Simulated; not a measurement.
## PbO (Litharge) under changes of volume

One of the cells (19.940 Å³/atom); the others are scaled copies at fixed shape and fractional positions:

```xyz
4
Lattice="3.9900 0.0000 0.0000 0.0000 3.9900 0.0000 0.0000 0.0000 5.0100" Properties=species:S:1:pos:R:3 pbc="T T T"
Pb    1.9950    0.0000    3.8076
Pb    0.0000    1.9950    1.2024
O     1.9950    1.9950    0.0000
O     0.0000    0.0000    0.0000
```

```yaml
Program: an electronic-structure code
Functional: r2SCAN
Potentials_or_basis: built-in PAW
Cutoff: "500 eV (not typed: the program's choice for these potentials)"
k_mesh: 7 × 7 × 6
Occupations: fermi-dirac, width 0.05 eV
Spin: no spin polarisation
```

```tsv
volume (Å³/atom)	energy over the lowest point (meV/atom)	pressure (GPa)	gap on the mesh (eV)	largest force (eV/Å)
18.744	?	?	?	?
19.142	7.61	3.5	1.64	0.169
19.541	1.44	1.5	1.68	0.124
19.940	0.00	-0.3	1.71	0.395
20.339	2.80	-1.9	1.74	0.645
20.738	9.40	-3.4	1.76	0.878
21.136	19.40	-4.7	1.79	1.093
```

Q: What does the run at 18.744 Å³/atom give?

A: Energy over the lowest point 19.07 meV/atom; pressure 5.8 GPa; gap on the mesh 1.60 eV; largest force 0.485 eV/Å.

Worked out: A Birch-Murnaghan fit of order 3 (a polynomial in V^(-2/3)) to the other rows has its minimum at 19.87 Å³/atom with B0 = V·E''(V) = 86 GPa and B' = 4.4 at fixed shape and positions, which overstates the stiffness. It gives 19.01 meV/atom at 18.744 Å³/atom, against the run's 19.07, and -dE/dV = 5.7 GPa, against 5.8. A straight line through the other rows of the gap, of slope 1.47 eV per unit of ln V, extrapolates to 1.62 eV, against the run's 1.60.

Energies are extrapolated to zero smearing.

Caveats: odd divisions of the mesh miss points on the zone boundary, where band edges often lie, so the gap on the mesh can be too wide; spin-orbit coupling is left out, which as a rule narrows the gap of such compounds by several tenths of an eV; the PAW data sets come from PBE, with cores solved anew for the run's functional, which leaves a small shift of forces and pressure; forces of over 1 eV/Å show positions far from the minimum, so gaps and moduli don't describe the material at rest (some runs).

A mesh can miss the band edges.

Timing: 7 timed runs behind this (r2SCAN single point; inputs of 4 atoms) took 3.3 to 4.2 s of wall time each (median 3.5 s), on 2 threads of Intel Xeon Platinum 8488C (Sapphire Rapids). Launch command: `dft run input.yaml --threads 2 --pin off --max-ram 5632MiB --backend cpu --events-out ev --progress --plain --runs-dir out`. The hosts were shared, so the times are rough. The program was a development build.
